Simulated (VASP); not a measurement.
The system is LaAs.

```
La As
1.0
     0.00000    3.09780    3.09780
     3.09780    0.00000    3.09780
     3.09780    3.09780    0.00000
La As
1 1
Direct
  0.50000 0.50000 0.50000
  0.00000 0.00000 0.00000
```

| Item | Value |
| --- | --- |
| Program | VASP 6.6.1 |
| Task | relaxation of cell and atoms |
| Functional | PBEsol |
| Potentials or basis | VASP PAW PBE potentials, release 64 (La, As) |
| Cutoff | 600 eV |
| k mesh | 12 × 12 × 12 |
| Occupations | gaussian, width 0.1 eV |
| Spin | no spin polarisation |

At the start: pressure -2.7 GPa; volume 29.73 Å³/atom.

How do energy, volume and symmetry change on relaxing?

Over 3 steps the energy falls by 10.5 meV/atom and the volume is 28.53 Å³/atom (-4.0 %); space group Fm-3m (No. 225, to 0.05 Å).

Step by step:
```tsv
step	energy change (eV)	largest force (eV/Å)	pressure (GPa)	volume (Å³)
1	0.0000	0.0000	-2.70	59.46
2	-0.0076	0.0000	2.45	55.24
3	-0.0211	0.0000	0.00	57.06
```

Final structure:
```xyz
2
Lattice="0.0000 3.0555 3.0555 3.0555 0.0000 3.0555 3.0555 3.0555 0.0000" Properties=species:S:1:pos:R:3 pbc="T T T"
La    3.0555    3.0555    3.0555
As    0.0000    0.0000    0.0000
```

Caveat: the PAW data sets were made with another functional, which shifts forces and pressure a little.

Time and hardware: the PBEsol cell relaxation behind this (2 atoms in its input) took 2.3 min on one MPI rank of AMD EPYC 9R45 (Zen 5). Launch command: `mpirun -np 1 vasp_std > vasp.out`. The host was shared with other jobs, which can slow a run.
